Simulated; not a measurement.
Ideal shear of a crystal plane in AlGaAs$_{2}$

All numbers below come from DFT PBEsol, scalar-relativistic, plane waves, PAW. Cutoff 420 eV, Γ-centred 7×4×3 k-points, Gaussian smearing of 0.05 eV. No spin polarisation. Energies are free energies at this smearing, counted from the undisturbed cell; pressure is positive in compression.

The starting cell (relaxed at this level; it needn't be the usual structure):

```yaml
crystal:
  lattice:
    - [2.00427, -3.47150, 0.00000]
    - [2.00427, -1.15717, -6.54431]
    - [10.02135, 3.47150, 0.00000]
  atoms:
    - { symbol: Al, position: [0.33303, 0.00068, 0.22906] }
    - { symbol: Al, position: [0.66636, 0.00068, 0.56239] }
    - { symbol: Al, position: [0.99970, 0.00068, 0.89572] }
    - { symbol: Ga, position: [0.66685, 0.49960, 0.06251] }
    - { symbol: Ga, position: [0.00018, 0.49960, 0.39584] }
    - { symbol: Ga, position: [0.33351, 0.49960, 0.72918] }
    - { symbol: As, position: [0.16667, 0.62500, 0.93747] }
    - { symbol: As, position: [0.50000, 0.62500, 0.27080] }
    - { symbol: As, position: [0.83333, 0.62500, 0.60413] }
    - { symbol: As, position: [0.83346, 0.12472, 0.10416] }
    - { symbol: As, position: [0.16679, 0.12472, 0.43750] }
    - { symbol: As, position: [0.50013, 0.12472, 0.77083] }
```

The cut lies on the cell's a–b face, a (0 1 -1) plane (indices in the standard cell, whose axes needn't be the Cartesian ones shown) of area 26.64 Å², between layers 1.28 Å apart. Vector c is tilted by f times 1·a + 1·b (length 8.962 Å) with the atoms' Cartesian places fixed: one unrelaxed fault a cell. The traction is dγ/du, the slope of γ against the slip u in Å.

```csv
f,γ (mJ/m²),traction (GPa)
0.0000,0,0.0
0.0833,1378,39.5
0.1667,5192,45.6
0.2500,5849,-19.2
0.3333,5795,22.5
0.4167,6510,-20.9
0.5000,3382,-42.4
0.5833,1795,-2.8
0.6667,1986,3.0
0.7500,1953,-4.6
0.8333,1406,-8.4
0.9167,649,-12.2
```

Question: Read off the first barrier and the stress needed to climb it, and compare with Frenkel's sinusoid.

Answer: The traction changes sign between f = 0.167 and 0.250, so by linear interpolation the first maximum lies at f = 0.225, a slip of 2.02 Å, with γ ≈ 6132 mJ/m², which stands in for the unstable fault energy γ_us, and the steepest sampled slope before it is 45.6 GPa. A sinusoid γ = γ_us sin²(πu/λ) with its maximum there has λ = 4.04 Å and a largest slope πγ_us/λ = 47.7 GPa (1 mJ/m² per Å = 0.01 GPa). The stand-in is too high: the stress and forces give a traction of 76.0 GPa across the line at this point, so it is no saddle, and slip that bends off the line crosses lower.

Question: Is there a metastable fault on this line?

Answer: The samples dip to a local minimum of 5795 mJ/m² at f = 0.333. If it survives relaxation and slip across the line, it is a planar fault that lets a dislocation split into partials, more widely the lower its energy (an antiphase boundary, where the slip puts unlike atoms in each other's places).

The cut is rigid; relaxing the faces lowers these energies and usually the stresses.

The gap closes along the scan, which can put kinks into the curve.

Cost: 12 runs of about 8.8 core-minutes in all, on Intel Xeon 6975P-C (Granite Rapids) (shared hosts).